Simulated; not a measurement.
Computed with DFT PBE, scalar-relativistic, plane waves, PAW. Cutoff 420 eV, Γ-centred meshes of about 0.25 Å⁻¹ or finer for metals and 0.3 Å⁻¹ for insulators (2π included), Gaussian smearing. No spin polarisation.

Temperature and zero-point effects are left out.

Two forms of TeRh were relaxed alike.

A.

```xyz
2
Lattice="0.0000 2.7377 2.7377 2.7377 0.0000 2.7377 2.7377 2.7377 0.0000" Properties=species:S:1:pos:R:3 pbc="T T T"
Te    0.0000    0.0000    0.0000
Rh    2.7377    2.7377    2.7377
```

B.

```xyz
2
Lattice="0.0000 2.9595 2.9595 2.9595 0.0000 2.9595 2.9595 2.9595 0.0000" Properties=species:S:1:pos:R:3 pbc="T T T"
Te    1.4797    1.4797    1.4797
Rh    0.0000    0.0000    0.0000
```

Question: Which is lower in energy, and by how much?

Answer: They are level within the accuracy (4 meV/atom apart, with B the lower in these runs). A has the rock salt type, space group Fm-3m (No. 225), 20.5 Å³/atom and no gap on its mesh; B has the zinc blende type, space group F-43m (No. 216), 25.9 Å³/atom and no gap. Counting Te atoms around Rh (those within 1.25 times the shortest such distance or 1.15 times the sum of covalent radii), A has Rh 6 and B has Rh 4. In A, around Te lie 6 Rh at 2.74 Å; Rh is surrounded by 6 Te at 2.74 Å. In B, Te is surrounded by 4 Rh at 2.56 Å; Rh is surrounded by 4 Te at 2.56 Å. Both come from trial cells of a structure search. A cell as deposited in COD, relaxed alike to nickel arsenide type, P6_3/mmc, lies 238 meV/atom below the lower of the two.

The k mesh leaves some 4 meV/atom of noise in the energy of each metallic cell. Spin–orbit coupling, which can matter for Te, is left out. Trial moments fell under 0.15 μB along the way in Fm-3m and F-43m; another start might hold them. Cells relaxed within their symmetry can be saddle points.

Wall-clock times, where recorded: PBE single point (2 runs, 2 atoms), 2.9 to 11 s each; PBE cell relaxation (3 runs, 2 to 4 atoms), 22 to 61 s each. They ran on one thread of Intel Xeon at 2.7 GHz. Launch command: `dft run input.yaml --threads 1 --pin off --max-ram 2560MiB --backend cpu --events-out ev --progress --plain --runs-dir out`. This isn't a like-for-like benchmark. The hosts were shared, so the times are rough. The program was a development build.
